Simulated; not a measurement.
Theory: DFT PBE, scalar-relativistic, plane waves, PAW. All cells share a 420 eV cutoff and Γ-centred k meshes spaced at most about 0.3 Å⁻¹ (about 0.25 or finer for metals, 2π included). No spin polarisation.

Each guess is relaxed in cell and atoms at zero pressure, on a coarse mesh first where it starts far from rest and then on a converged one. The steps can't lower the symmetry of the start, but it can rise. Energies are static (0 K, no zero-point motion).

Two unrelaxed guesses for Nb3B2:

Guess 1.

```cif
data_structure
_symmetry_space_group_name_H-M 'Pm-3m'
_symmetry_Int_Tables_number 221
_cell_length_a 4.1083
_cell_length_b 4.1083
_cell_length_c 4.1083
_cell_angle_alpha 90.000
_cell_angle_beta 90.000
_cell_angle_gamma 90.000
_cell_volume 69.34
loop_
_atom_site_label
_atom_site_type_symbol
_atom_site_symmetry_multiplicity
_atom_site_Wyckoff_symbol
_atom_site_fract_x
_atom_site_fract_y
_atom_site_fract_z
_atom_site_occupancy
Nb1 Nb 3 d 0.50000 0.00000 0.00000 1
B1 B 1 b 0.50000 0.50000 0.50000 1
B2 B 1 a 0.00000 0.00000 0.00000 1
```

Guess 2.

```cif
data_structure
_symmetry_space_group_name_H-M 'I4/mmm'
_symmetry_Int_Tables_number 139
_cell_length_a 4.6350
_cell_length_b 4.6350
_cell_length_c 7.1426
_cell_angle_alpha 90.000
_cell_angle_beta 90.000
_cell_angle_gamma 90.000
_cell_volume 153.45
loop_
_atom_site_label
_atom_site_type_symbol
_atom_site_symmetry_multiplicity
_atom_site_Wyckoff_symbol
_atom_site_fract_x
_atom_site_fract_y
_atom_site_fract_z
_atom_site_occupancy
Nb1 Nb 2 a 0.00000 0.00000 0.00000 1
Nb2 Nb 4 e 0.00000 0.00000 0.29837 1
B1 B 4 c 0.00000 0.50000 0.00000 1
```

Problem. Which guess leads to the lower structure, and by how much?

Solution. Guess 2 ends lower, by 0.34 eV/atom. Guess 1: Pm-3m at 13.9 Å³/atom → Pm-3m at 15.3 Å³/atom; Guess 2: I4/mmm at 15.3 Å³/atom → I4/mmm at 14.8 Å³/atom. Counting B atoms around Nb (those within 1.25 times the shortest such distance or 1.15 times the sum of covalent radii), the end of guess 1 has Nb 2 and the end of guess 2 has Nb 4. End of guess 1. Conventional cell: a = 4.241 Å. Around Nb lie 2 B at 2.12 Å, 4 B at 3.00 Å and 8 Nb at 3.00 Å; B on its first site is surrounded by 12 Nb at 3.00 Å; around B on its second site lie 6 Nb at 2.12 Å. End of guess 2. Conventional cell: a = 4.231 Å, c = 8.280 Å. Nb on a site of symmetry 4/mmm has 4 B at 2.12 Å and 2 Nb at 2.87 Å; Nb on a site of symmetry 4mm has 4 B at 2.47 Å, 1 Nb at 2.54 Å and 1 Nb at 2.87 Å; B is surrounded by 2 Nb at 2.12 Å and 4 Nb at 2.47 Å.

Cells without such a test can be saddle points. Shaken at random and relaxed again, the end of guess 2 falls into a cell with space group Cmce (No. 64), 0.51 eV/atom lower, so it is a saddle point or a shallow minimum. Neither end is the lowest form computed: that has space group P4/mbm (No. 127), is reached from a Materials Project cell and lies 0.86 eV/atom below the better end. Even the lowest of the cells shown lies +0.20 eV/atom against the elements. Some candidate types were left out of the draw beforehand, so a known form may be missing.
